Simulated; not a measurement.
A run of the program is set up as follows.

File input.yaml:

```yaml
crystal:
  lattice:
    - [3.82, 0.0, 0.0]
    - [0.0, 3.82, 0.0]
    - [0.0, 0.0, 3.82]
  atoms:
    - { symbol: Pd, position: [0.5, 0.5, 0.0] }
    - { symbol: Pd, position: [0.5, 0.0, 0.5] }
    - { symbol: Pd, position: [0.0, 0.5, 0.5] }
    - { symbol: Ti, position: [0.0, 0.0, 0.0] }
kpoints:
  mp_grid: { grid: [7, 7, 7] }
  band_path:
    path:
      - [0.0, 0.0, 0.0]
      - [0.0, 0.5, 0.0]
      - [0.5, 0.5, 0.0]
      - [0.0, 0.0, 0.0]
      - [0.5, 0.5, 0.5]
      - [0.0, 0.5, 0.0]
    npoints: 10
scf:
  occupations: { method: fermi_dirac, width: 0.05 }
hamiltonian:
  xc: r2scan
  pseudopotentials: { kind: all_electron, lapw: { basis_error: 0.002 } }
output:
  forces: true
  stress: true
  eigenvalues: true
```

Potentials or basis: all-electron LAPW, scalar-relativistic.

Launch:

```console
$ dft run input.yaml --threads 2 --pin off --max-ram 8192MiB --backend cpu --events-out ev --progress --plain --runs-dir out
```

Problem. Predict the pressure.

Solution. 13.0 GPa.

Problem. What does it give for the band gap along the path?

Solution. None (metal or under the smearing width).

Levels at the corners of the path, in eV from the Fermi level:
| point | band 46 | band 47 | band 48 | band 49 | band 50 | band 51 |
| --- | --- | --- | --- | --- | --- | --- |
| Γ | -0.73 | -0.73 | 1.27 | 1.27 | 1.90 | 1.90 |
| X | -2.76 | -1.88 | -0.73 | -0.18 | -0.18 | 0.63 |
| M | -2.73 | -2.52 | -2.34 | 0.20 | 0.20 | 0.59 |
| Γ | -0.73 | -0.73 | 1.27 | 1.27 | 1.90 | 1.90 |
| R | -1.15 | -0.07 | -0.07 | -0.07 | 0.16 | 1.00 |
| X | -2.76 | -1.88 | -0.73 | -0.18 | -0.18 | 0.63 |

Run time: the r2SCAN band structure behind this (4 atoms in its input) needed 15 s (wall time) on 2 threads of Intel Xeon 6975P-C (Granite Rapids), with a peak memory of 0.62 GiB. The host was shared, and the program was a development build.
